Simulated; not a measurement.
PdAu3:

```xyz
4
Lattice="-2.0526 2.0526 4.0026 2.0526 -2.0526 4.0026 2.0526 2.0526 -4.0026" Properties=species:S:1:pos:R:3 pbc="T T T"
Au    0.0000    0.0000    4.0026
Au    2.0526    0.0000    2.0013
Au    0.0000    2.0526    2.0013
Pd    0.0000    0.0000    0.0000
```

The cell comes from a database or a generator and needn't be the stable form of this composition.

Base run:

```yaml
Program: an electronic-structure code
Functional: PBEsol
Potentials_or_basis: all-electron LAPW, scalar-relativistic
Cutoff: 234 eV
Density_cutoff: 934 eV
Basis_error_allowed: 0.002 eV/atom
k_mesh: 9 × 9 × 9
Occupations: fermi-dirac, width 0.05 eV
Spin: no spin polarisation
```

Its results: pressure -5.4 GPa.

Q: The run is repeated on the same cell with these changes: functional from PBEsol to r2SCAN. What comes out?

A: Pressure -0.4 GPa.

Not every run made on this cell is shown here.

Wall-clock times with 4 atoms in the input: PBEsol band structure, 2.3 min; r2SCAN band structure, 2.6 min. They ran on 2 threads of Intel Xeon at 2.5 GHz (Skylake/Cascade Lake). Each time covers all that its run computed. The hosts were shared, and the program was a development build.
